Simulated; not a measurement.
## Property card for Na₂Au

Level of theory: DFT PBE, scalar-relativistic, plane waves, PAW.

Plane waves to 420 eV, a k mesh through Γ of 8×8×8 on the computed 6-atom cell and Gaussian smearing (0.10 eV); no spin polarisation.

The structure is relaxed at this level of theory with its symmetry kept. Whether it is the stable form of this composition wasn't checked.

```cif
data_structure
_symmetry_space_group_name_H-M 'I4/mcm'
_symmetry_Int_Tables_number 140
_cell_length_a 7.3627
_cell_length_b 7.3627
_cell_length_c 5.7049
_cell_angle_alpha 90.000
_cell_angle_beta 90.000
_cell_angle_gamma 90.000
_cell_volume 309.26
loop_
_atom_site_label
_atom_site_type_symbol
_atom_site_symmetry_multiplicity
_atom_site_Wyckoff_symbol
_atom_site_fract_x
_atom_site_fract_y
_atom_site_fract_z
_atom_site_occupancy
Na1 Na 8 h 0.17260 0.67260 0.00000 1
Au1 Au 4 a 0.00000 0.00000 0.25000 1
```

| Quantity | Value |
| --- | --- |
| Space group | I4/mcm (No. 140) |
| Volume per atom | 173.9 bohr³ |
| Formation energy from the elements' standard states (uncorrected) | -0.285 eV/atom |
| Kohn–Sham band gap | none (metal) |
| Density of states at the Fermi level | 1.90 states/eV per cell |
| Löwdin character within 0.5 eV of the Fermi level | Na 3s 63 %, Au 6s 14 %, unprojected 18 % |
| Bader charges (e) | Na (4 in the cell) 0.66, Au (2 in the cell) -1.32 |

Spin-orbit coupling is left out, which matters for the bands of heavy elements.

Time and hardware: 3 timed runs behind this took 2.2 to 50 s of wall time each, on one thread of AMD EPYC 9R45 (Zen 5), where recorded. Among them: PBE single point, 50 s. Launch command of the longest: `dft run input.yaml --threads 1 --pin off --max-ram 2560MiB --backend cpu --events-out ev --progress --plain --runs-dir out`. Some hosts were shared with other jobs. The program was a development build.
